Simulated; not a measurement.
**CaTiO3, a database entry at a rescaled volume**

```
Ca Ti O
1.0
     2.67578    2.70808   -3.81231
     2.67578   -2.70808    0.00000
     2.67578    2.70808    3.81231
Ca Ti O
2 2 6
Direct
  0.25000 0.50000 0.25000
  0.75000 0.50000 0.75000
  0.25000 0.00000 0.75000
  0.75000 0.00000 0.25000
  0.00000 0.00000 0.00000
  0.50000 0.00000 0.50000
  0.00000 0.00000 0.50000
  0.50000 0.00000 0.00000
  0.25000 0.50000 0.75000
  0.75000 0.50000 0.25000
```

The numbers come from plane-wave PAW DFT: r2SCAN, no spin polarisation, 500 eV, 5×6×5 Γ-centred k points, fermi-dirac occupations (width 0.1 eV). Nothing was relaxed.

Q: Which orbitals make up the band edges?

A: Within 0.7 eV of the edges, the states project mainly on O p (97 %) below the gap and on Ti d (92 %) above it.

Q: What is the band gap?

A: The gap is 2.37 eV, indirect (the least direct gap found is 2.48 eV).

Q: What do density and ELF say about some of the short contacts?

A: Ti–O at 1.90 Å: least valence density 0.80 e/Å³ and ELF 0.21 there. Ca–O at 2.68 Å: least valence density 0.13 e/Å³ and ELF 0.05 there, a closed-shell (ionic or weak) contact. Both are smooth PAW fields, read partly inside the augmentation spheres.

Q: Is it stable against the elements?

A: -3.38 eV an atom against the elements' usual phases (free molecules for gases, crystals otherwise, with no correction for O₂ or N₂), so it is bound against them; other compounds may still compete. Relaxing would lower it.

Q: Is the cell too large or too small?

A: The pressure is 7.1 GPa (compression positive), so with the atoms held at these fractions the cell would first expand. The principal stresses 6.0, 6.8, 8.6 GPa differ, so its shape would change too.

Origin: a database entry at a rescaled volume.

Time and hardware: the run behind this (10 atoms in its input) took 48 s of wall time on one thread (processor not recorded). The program was a development build.
